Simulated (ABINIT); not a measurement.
Runs of ABINIT 10.8.3 (patched build) on Si2Mo. The structure is tetragonal, space group I4/mmm (No. 139). Conventional cell: a = 3.200 Å, b = 3.200 Å, c = 7.861 Å, α = 90.00°, β = 90.00°, γ = 90.00°. Around Mo (site symmetry 4/mmm) lie 10 Si at 2.62 Å. Around Si (site symmetry 4mm) lie 5 Si at 2.61 to 2.63 Å and 5 Mo at 2.62 Å. 

```tsv
task	level	potentials or basis	cell	k mesh	cutoff (eV)	bands in the sums	broadening (eV)	scissor shift (eV)	tensor components	fine-grid cutoff	gap on the mesh (eV)	pressure (GPa)	largest force (eV/Å)
optical spectrum	PBEsol	PseudoDojo NC SR PBEsol v0.4 stringent	as given	12 × 12 × 12	980	19	0.1	0	[11, 33]	-	none	-2.9	(a)
single point	PBEsol	PseudoDojo NC SR PBEsol v0.4 stringent	as given	9 × 9 × 9	980	-	-	-	-	-	none	-2.9	0.35
single point	AM05	PseudoDojo NC SR PBEsol v0.4.1 standard	cell stretched	9 × 9 × 9	980	-	-	-	-	-	none	-18.1	0.43
single point	PBEsol	PseudoDojo NC SR PBEsol v0.4.1 standard	as given	9 × 9 × 9	980	-	-	-	-	-	none	-2.9	0.35
positron lifetime	PBEsol	JTH PAW PBE v2.0	as given	8 × 8 × 8	354	-	-	-	-	707.496 eV	none	-2.6	0.35
```

Alike in all rows: no spin polarisation; smearing fermi-dirac 0.05 eV.

Problem. Estimate the missing entries.

Solution. (a) 0.32.

Caveats: the intraband (Drude) term is left out (some runs); spectra need much finer meshes, so this one isn't converged (some runs); independent-particle spectra lack excitons (some runs); the potentials were made for another functional, which shifts forces and pressure (some runs); the PAW basis is incomplete for the positron (some runs); the PAW data sets were made with another functional, which shifts forces and pressure a little (some runs).

A k mesh can miss the band edges, and the runs leave out spin-orbit coupling on Mo.

A gap of «none» marks a metal or a gap under the smearing width.

Runs at the PBE level aren't shown here.

Run times: 5 timed runs behind this (inputs of 3 atoms) took 27 s to 16 min of wall time each (median 2.2 min), on 1 to 4 threads or MPI ranks of various Arm Neoverse and Intel Xeon processors. Of these: PBEsol single point (2 runs), 27 s to 3 min each on 1 to 4 threads or MPI ranks; AM05 single point, 2.2 min on one thread. The times give a sense of scale, and aren't a controlled comparison. The hosts were shared with other jobs.
